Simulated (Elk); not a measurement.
Convergence of ScBi

```
CELL_PARAMETERS angstrom
0.00000 3.01210 3.01210
3.01210 0.00000 3.01210
3.01210 3.01210 0.00000
ATOMIC_POSITIONS crystal
Sc 0.50000 0.50000 0.50000
Bi 0.00000 0.00000 0.00000
```

Atom numbers follow the list: Sc1, Bi2.

Structure from Materials Project entry mp-570632 (possibly hypothetical), not relaxed further.

No spin–orbit coupling, which matters for the heavy atoms here.

Sphere radii of the base run: Sc 2.40, Bi 2.80 bohr.

Level of theory: DFT, PBE, all-electron APW+lo, Dirac cores, scalar-relativistic bands (Elk 11.2.3 with local patches).

Sampling and basis: a Γ-centred 10×10×10 k mesh, Fermi–Dirac smearing of 0.0272 eV, R·Kmax = 8 on the mean sphere radius, lmax = 10, no spin polarisation; no run of a second program bears this one out, and levels, gaps and moments can depend on Elk's basis and start. One setting is then changed at a time.

| basis extension | free energy less the base's (meV/atom) | Sc1 1s below the Fermi level (eV) | charge in the sphere of Sc1 (e) | loops | basis size at Γ |
| --- | --- | --- | --- | --- | --- |
| as above (base) | 0.0 | 4391.97 | 19.062 | 18 | 202 |
| nxoapwlo = 1 (LAPW in place of APW) | 13.0 | 4392.09 | 19.059 | 18 | 202 |
| linearisation energies follow the Fermi level | -0.4 | 4391.97 | 19.062 | 19 | 202 |

Timing: 3 timed runs behind this (inputs of 2 atoms) took 36 s to 1.8 min of wall time each, on one thread (processor not recorded). Launch command of the longest: `OMP_NUM_THREADS=1 elk`.
